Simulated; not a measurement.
Space group Pm-3m (No. 221). a = 3.132 Å, b = 3.132 Å, c = 3.132 Å, α = 90.00°, β = 90.00°, γ = 90.00°
```json
{"atom": "Ti", "site": "1b", "symmetry": "m-3m", "x": "0.5000", "y": "0.5000", "z": "0.5000"}
{"atom": "Pd", "site": "1a", "symmetry": "m-3m", "x": "0.0000", "y": "0.0000", "z": "0.0000"}
```

Equation of state of this TiPd structure (not necessarily the ground state), with shape and atoms relaxed at each volume where symmetry leaves them free. It has no gap at any of these volumes. All numbers below come from DFT PBEsol, scalar-relativistic, plane waves, PAW.

Plane waves to 420 eV, a k mesh through Γ of 14×14×14 on the computed 2-atom cell and Gaussian smearing (0.10 eV); no spin polarisation.

| V (Å³/atom) | E − E(largest V) (meV/atom) | P (GPa) |
| --- | --- | --- |
| 14.438 | 5.86 | 12.09 |
| 14.899 | -19.02 | 5.56 |
| 15.360 | -26.59 | 0.01 |
| 15.821 | -19.51 | -4.69 |
| 16.282 | 0.00 | -8.67 |

Fit a third-order Birch–Murnaghan equation to E(V).

V0 = 15.36 Å³/atom, B0 = 170 GPa, B0' = 4.5.

Time and hardware: 8 of the runs behind this (inputs of 2 atoms) took 2.1 to 19 s of wall time each (median 4.5 s), on one thread of Intel Xeon 6975P-C (Granite Rapids) or Intel Xeon at 2.5 GHz (Skylake/Cascade Lake). The hosts were shared, so the times are rough. The program was a development build.
